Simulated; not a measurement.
Runs of the program on MnS. The structure is cubic, space group Fm-3m (No. 225). The conventional cell has a = 5.209 Å, b = 5.209 Å, c = 5.209 Å, α = 90.00°, β = 90.00°, γ = 90.00°. Around Mn (site symmetry m-3m) lie 6 S at 2.60 Å. S (site symmetry m-3m) is surrounded by 6 Mn at 2.60 Å.

| task | level | cell | k mesh | cutoff (eV) | smearing | gap on the mesh (eV) | pressure (GPa) | moment (μB) | relaxed volume (Å³/atom) |
| --- | --- | --- | --- | --- | --- | --- | --- | --- | --- |
| relaxation of cell and atoms | RPBE+D4 | relaxed | 9 × 9 × 9 | - | fermi-dirac 0.05 eV | - | 0.0 | 4.26 | (b) |
| relaxation of cell and atoms | revPBE+D4 | relaxed | 9 × 9 × 9 | - | fermi-dirac 0.05 eV | - | 0.0 | 4.13 | (a) |
| band structure | RPBE | as given | 9 × 9 × 9 | 216 | fermi-dirac 0.05 eV | - | 0.6 | 4.77 | - |
| single point | PBE | as given | 9 × 9 × 9 | 217 | gaussian 0.017 eV | none | -2.8 | 4.72 | - |
| phonons | LDA | as given | 7 × 7 × 7 | 232 | fermi-dirac 0.05 eV | none | - | 4.58 | - |
| single point | PBE | as given | 9 × 9 × 9 | 217 | gaussian 0.018 eV | none | -2.8 | 4.72 | - |
| single point | PBE | as given | 9 × 9 × 9 | 217 | gaussian 0.03 eV | none | -2.8 | 4.72 | - |
| single point | PBE | as given | 9 × 9 × 9 | 217 | gaussian 0.026 eV | none | -2.8 | 4.72 | - |

Alike in all rows: potentials or basis all-electron LAPW, scalar-relativistic; spin collinear, ferromagnetic start; basis error allowed 0.001 eV/atom.

Question: Fill in the values left out.

Answer: (a) 14.99; (b) 15.23.

Caveats: a cell with one magnetic atom can't hold antiferromagnetic order, which such compounds often take; semilocal functionals often make such compounds metallic where correlation or magnetic order opens a gap, which also shifts bond lengths (some runs); the volume moved by -14 % from the deposited cell, more than functionals usually miss (some runs); the volume moved by over 15 % (some runs); the volume moved by -15 % from the deposited cell, more than functionals usually miss (some runs); the k mesh is thin for a metal, which can move the energy by tens of meV per atom (some runs); a metal's response needs a denser mesh (some runs).

A gap of «none» marks a metal or a gap under the smearing width.

Wall time of the runs: PBE single point (4 runs, 2 atoms), 6.1 to 6.8 s each; RPBE band structure (2 atoms), 9.8 s; LDA phonon run, 20 s; RPBE+D4 cell relaxation (2 atoms), 31 s; revPBE+D4 cell relaxation (2 atoms), 31 s. They ran on 2 threads of Arm Neoverse V2. Launch command: `dft run input.yaml --threads 2 --pin off --max-ram 6144MiB --backend cpu --events-out ev --progress --plain --runs-dir out`. The times give a sense of scale, and aren't a controlled comparison. The hosts were shared with other jobs. The program was a development build.
